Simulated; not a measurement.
Runs of the program on ZrOs. It takes space group Pm-3m (No. 221, cubic). The conventional cell has a = 3.263 Å, b = 3.263 Å, c = 3.263 Å, α = 90.00°, β = 90.00°, γ = 90.00°. Os (site symmetry m-3m) has 8 Zr at 2.83 Å as nearest neighbours. Around Zr (site symmetry m-3m) lie 8 Os at 2.83 Å.

```tsv
level	gap on the mesh (eV)	pressure (GPa)	relaxed volume (Å³/atom)
PBEsol+D4	none	0.0	16.91
PBEsol	none	0.0	(a)
PBEsol+D3(BJ)	none	0.0	16.61
PBEsol+D3(BJ)-ATM	none	0.0	16.70
```

Alike in all rows: task relaxation of cell and atoms; potentials or basis built-in PAW; no spin polarisation; cell relaxed; k mesh 8 × 8 × 8; cutoff (eV) 420; smearing fermi-dirac 0.05 eV.

Question: Estimate the missing entries.

Answer: (a) 17.09.

Caveats: the plane-wave basis is chosen anew once the cell has moved, so the energies of steps on either side of that aren't comparable; the PAW data sets come from PBE, with cores solved anew for the run's functional, which leaves a small shift of forces and pressure; pairwise dispersion overbinds metals, which lowers pressure and volume (some runs).

A k mesh can miss the band edges, and the runs leave out spin-orbit coupling on Os, Zr.

A gap of «none» marks a metal or a gap under the smearing width.

Cost: 4 timed runs behind this (inputs of 2 atoms) took 3.5 to 4.2 s of wall time each, on 2 threads of Arm Neoverse V2. Of these: PBEsol cell relaxation, 3.5 s; PBEsol+D4 cell relaxation, 4 s; PBEsol+D3(BJ) cell relaxation, 4.2 s. The times give a sense of scale, and aren't a controlled comparison. The hosts were shared, and the program was a development build.
